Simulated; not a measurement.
HfO2 with boron replacing Hf, one structure, two calculations

Cell: a supercell of HfO2 (fluorite type, Fm-3m) built from a structure deposited in the COD, with the ions relaxed around the defect (PBE, within the symmetry of the start).

```cif
data_Hf7BO16
_symmetry_space_group_name_H-M 'Fm-3m'
_symmetry_Int_Tables_number 225
_cell_length_a 10.2300
_cell_length_b 10.2300
_cell_length_c 10.2300
_cell_angle_alpha 90.000
_cell_angle_beta 90.000
_cell_angle_gamma 90.000
loop_
_atom_site_label
_atom_site_type_symbol
_atom_site_symmetry_multiplicity
_atom_site_Wyckoff_symbol
_atom_site_fract_x
_atom_site_fract_y
_atom_site_fract_z
B B 4 a 0.0000 0.0000 0.0000
Hf2 Hf 24 d 0.2500 0.2500 0.0000
Hf8 Hf 4 b 0.5000 0.5000 0.5000
O9 O 32 f 0.1235 0.1235 0.1235
O12 O 32 f 0.6248 0.3752 0.3752
```

One atom of each set is listed; the run and its k-mesh use a cell of 24 atoms with edges of 7.23, 7.23, 7.23 Å.

First run. Computed with an electronic-structure code: DFT, PBE, plane waves and PAW, scalar-relativistic, 420 eV cutoff, Γ-centred 3×3×3 k-points, Fermi–Dirac smearing 0.01 eV, cell charge -1.

```csv
site,V_zz (10²¹ V/m²),η
B,0.00,–
Hf2,-6.53,0.20
O9,4.25,0.00
O12,0.83,0.00
```

Second run. The same atoms and settings, except that the functional is r2SCAN and the cutoff is 500 eV.

Problem. What does the second run give?

Solution. 

```tsv
site	V_zz	η	change of V_zz
B	0.00	–	0.00
Hf2	-6.31	0.18	+0.22
O9	4.40	0.00	+0.15
O12	0.80	0.00	-0.03
```

The largest change of V_zz is on Hf2, from -6.53 to -6.31. In per cent, |V_zz| changes by -3 on Hf, -3 to +3 on O (all sites that start above 0.5). Other sites without a gradient aren't listed.

The defect repeats with the cell of 24 atoms, so it feels its images: sites between two images don't show the values beside a lone defect, and zeros or small values of η there can come from the images' arrangement. The relaxation keeps the site symmetry m-3m of the start, so the impurity can't leave its site; a start off the site could end lower. The symmetry of the start holds B at 2.19 Å from its nearest O, well beyond a usual B–O bond (about 1.5 Å). This is probably a saddle point: let free, the atom would likely move off the site and bind to fewer neighbours, so the values at and beside it aren't those of the real defect. This high-symmetry form of HfO2 is unstable when cold, to shifts of the oxygen columns, towards the tetragonal form. The symmetry of the cell holds that distortion back, wholly or in part, and it would change the field gradients, the more the larger the distortion. A uniform background compensates the cell's charge. Without spin–orbit coupling the gradients at and beside Hf can be off by some per cent, at some sites by more.
For the first run: With a gap of 0.7 eV on this mesh, small gradients can still move by 0.1 × 10²¹ V/m² or more as the k-mesh gets denser. The cell keeps the host's lattice, where the PBE pressure is -10 GPa (in a charged cell this depends on the convention for the mean potential).
For the second run: With a gap of 0.9 eV on this mesh, small gradients can still move by 0.1 × 10²¹ V/m² or more as the k-mesh gets denser. The cell keeps the host's lattice, where the r2SCAN pressure is -16 GPa (in a charged cell this depends on the convention for the mean potential).

Cost: of two timed runs behind this (inputs of 24 atoms), the shorter took 28 s of wall time and the longer 31 s, on one thread of Intel Xeon 6975P-C (Granite Rapids). Launch command: `dft run input.yaml --threads 1 --pin off --max-ram 3072MiB --backend cpu --events-out ev --progress --plain --runs-dir out`. The machines were shared, so the times are rough. The program was a development build.
